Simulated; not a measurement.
# CuAu3 (Pm-3m): equation of state

How stiff is CuAu3 in PBE, and what volume does it want? The cell is scaled to several volumes.

Everything below comes from runs of the program. Logs are shortened: lines on timing, memory, paths and dates and some standing lists are left out, and cuts for length are marked.

**1. The structure**

The structure is cubic, space group Pm-3m (No. 221). The conventional cell has a = 3.980 Å, b = 3.980 Å, c = 3.980 Å, α = 90.00°, β = 90.00°, γ = 90.00°. Au (site symmetry 4/mmm) is surrounded by 8 Au at 2.81 Å and 4 Cu at 2.81 Å. Cu (site symmetry m-3m) has 12 Au at 2.81 Å as nearest neighbours.

**2. Equation of state, PBE**

Potentials or basis: all-electron LAPW, scalar-relativistic.

This step only gathers the single runs of the series.

What came out:

* Equilibrium volume: 16.53 Å³/atom
* Bulk modulus: 141 GPa
* Pressure derivative of the bulk modulus: 5.8

Energy against volume, from the lowest point:
```tsv
volume (Å³/atom)	energy (meV/atom)
14.816	100.25
15.131	63.55
15.446	36.22
15.761	17.17
16.076	5.39
16.392	0.00
16.707	0.20
```

The run has no spin-orbit coupling, so splittings on Au are missing. PBE usually gives volumes a little too large and moduli too small.

Run time: the PBE equation of state behind this (4 atoms in its input) took 2.1 min (wall time) on 2 threads of Intel Xeon Platinum 8488C (Sapphire Rapids). The host was shared with other jobs. The program was a development build.
